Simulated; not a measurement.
# Gradients around a point defect in Tl2S with a Tl vacancy

Defect: a Tl vacancy, cell charge -1, 26 atoms; a cell of Tl2S (space group R3) built from a COD entry, with all atoms left at the host's positions.

```xyz
26
Lattice="6.0750 3.5074 6.0633 -6.0750 3.5074 6.0633 0.0000 -7.0148 6.0633" Properties=species:S:1:pos:R:3 pbc="T T T"
Tl   -5.7810   -1.3714   10.7060
Tl    4.0781   -4.3208   10.7060
Tl    1.7028    5.6922   10.7060
Tl    0.1853   -4.4912   10.3641
Tl    3.7969    2.4061   10.3641
Tl   -3.9822    2.0852   10.3641
Tl    0.2497    2.5102   10.3222
Tl   -2.2988   -1.0389   10.3222
Tl    2.0491   -1.4714   10.3222
Tl   -3.7944   -2.3920   14.0293
Tl    3.9688   -2.0901   14.0293
Tl   -0.1744    4.4821   14.0293
Tl   -1.7539    1.3093    7.6022
Tl   -0.2570   -2.1735    7.6022
Tl    2.0048    0.8320   13.6728
Tl   -1.7229    1.3202   13.6728
Tl   -0.2819   -2.1521   13.6728
S     0.0000    0.0000    0.6639
S     0.0000    0.0000    5.5995
S     0.0000    0.0000   11.6519
S    -3.9974   -0.0386    6.5526
S     2.0321   -3.4425    6.5526
S     1.9653    3.4811    6.5526
S     4.1006   -0.1045   11.7629
S    -1.9598    3.6035   11.7629
S    -2.1408   -3.4990   11.7629
```

Sites (sets of like atoms) are named by element and the number of their first atom in this list.

The vacancy sits at fractional position (0.6245, 0.2935, 0.3358).

All values are calculated (DFT, PBE, plane waves and PAW, scalar-relativistic, 420 eV cutoff, Γ-centred 2×2×2 k-points, Fermi–Dirac smearing 0.01 eV, cell charge -1), not measured.

C_Q = eQV_zz/h, which is 24.18 MHz for Q = 1 b and V_zz = 10²¹ V/m²; η = (V_xx − V_yy)/V_zz.

Moments used: Q(33S) = -69.40 mb. A dash for C_Q marks nuclei without such a moment.

The last gradient column comes from a run on the pure host: its own cell of 27 atoms at the same lattice, PBE, 3×3×3 k-points, atoms as given. Small differences can come from the two k-meshes.

Task: List the sites by distance from the defect with their parameters.

Result: The run is not spin-polarised.

```
site  atoms alike  distance (Å)  V_zz (10²¹ V/m²)     η  C_Q (MHz)  V_zz (η) in the pure host
 S23            1          2.82             -4.01  0.43       6.73               -2.01 (0.25)
 S25            1          2.94             -3.99  0.47       6.69               -1.63 (0.30)
 S19            1          2.97             -4.12  0.11       6.91               -1.45 (0.00)
 Tl9            1          3.59             10.53  0.88          –               13.15 (0.52)
 Tl5            1          3.63            -17.11  0.66          –                9.89 (0.97)
 Tl7            1          3.63             17.58  0.87          –               13.15 (0.52)
Tl13            1          3.79            -12.90  0.69          –              -13.26 (0.65)
Tl14            1          3.79            -12.91  0.67          –              -13.26 (0.65)
Tl16            1          3.85            -10.87  0.74          –              -11.69 (0.76)
 S21            1          5.65             -2.21  0.71       3.70               -2.01 (0.25)
Tl15            1          6.07            -12.15  0.66          –              -11.69 (0.76)
```

The nearest sites are listed, then the nearest (where missing) and the farthest of each element: 11 of 26 sites, with |V_zz| up to 17.83 on the others.

Against the pure host, among the host's own atoms, the gradient tensor moves most on Tl7 at 3.63 Å, by 9.08 along its most changed direction (V_zz from 13.15 to 17.58); on Tl15, the farthest listed (6.07 Å), it moves by 0.70. On S23, S25, S19 and Tl5 the largest value lies along another axis than in the host, so the two V_zz can't be compared directly.

The defect repeats with the cell of 26 atoms, so it feels its images. S21 lies about as near to a second image as to the first, so V_zz and η there (zeros too) aren't those beside a lone defect. A uniform background compensates the cell's charge. Spin–orbit coupling is left out, which by the program's warning shifts gradients at and beside heavy atoms such as Tl by some per cent, and by up to a factor of two. The neighbours have not yet relaxed around the defect (largest force 0.32 eV/Å), and relaxing can change the values around it severalfold. Where η is near 1 the sign of V_zz means little.

Time and hardware: of two timed runs behind this (inputs of 26 to 27 atoms), the shorter took 72 s of wall time and the longer 98 s, on 1 to 4 threads of Arm Neoverse N1 or Arm Neoverse V2. Launch command of the longer: `dft run input.yaml --threads 1 --pin off --max-ram 3072MiB --backend cpu --events-out ev --progress --plain --runs-dir out`. The machines were shared, so the times are rough. The program was a development build.
